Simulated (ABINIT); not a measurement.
TiP, 4 atoms in the cell. Symmetry: P6_3/mmc, No. 194, hexagonal system. The conventional cell has a = 4.234 Å, b = 4.234 Å, c = 4.871 Å, α = 90.00°, β = 90.00°, γ = 120.00°. Around Ti (site symmetry -6m2) lie 5 P at 2.44 Å. Around P (site symmetry -6m2) lie 5 Ti at 2.44 Å. The cell comes from a database or a generator and needn't be the stable form of this composition.

- Program: ABINIT 10.8.3 (patched build)
- Task: band structure
- Functional: r2SCAN
- Potentials or basis: JTH PAW PBE v2.0
- Cutoff: 653 eV
- k mesh: 7 × 7 × 6
- Occupations: fermi-dirac, width 0.05 eV
- Spin: no spin polarisation
- Fine-grid cutoff: 1251.72 eV

Potentials or basis: JTH PAW PBE v2.0.

Launch:

```bash
$ abinit run.abi > log 2>&1
```

Hardware: 1 thread of Arm Neoverse V2, on a shared host.

How long does it take, and how much memory?

It took 9.9 min on 1 thread of Arm Neoverse V2, on a shared host, peak memory 0.25 GiB. Counts: scf iterations 11, mpi ranks 1, k points 32, bands 21, plane waves 2886.
